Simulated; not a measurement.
TiMo:

```
Mo Ti
1.0
     1.59357   -2.36042    0.00000
     1.59357    2.36042    0.00000
     0.00000    0.00000    4.25072
Mo Ti
1 1
Direct
  0.00000 0.00000 0.00000
  0.50000 0.50000 0.50000
```

The cell comes from a database or a generator and needn't be the stable form of this composition.

Base run:

| Property | Result |
| --- | --- |
| Program | unnamed code |
| Functional | LDA |
| Potentials or basis | all-electron LAPW, scalar-relativistic |
| Cutoff | 262 eV (chosen from the basis error) |
| Basis error allowed | 0.001 eV/atom |
| k mesh | 10 × 10 × 6 |
| Occupations | fermi-dirac, width 0.05 eV |
| Spin | no spin polarisation |

Its results: pressure -11.4 GPa.

**Question.** The run is repeated on the same cell with these changes: functional from LDA to PBEsol. What comes out?

**Answer.** Pressure -6.6 GPa.

PBEsol binds less tightly than LDA, so the same cell stands under more pressure.

Wall time of the runs with 2 atoms in the input: LDA band structure, 22 s; PBEsol band structure, 23 s. They ran on one thread of Intel Xeon Platinum 8488C (Sapphire Rapids). Each time covers all that its run computed. The hosts were shared, so the times are rough. The program was a development build.
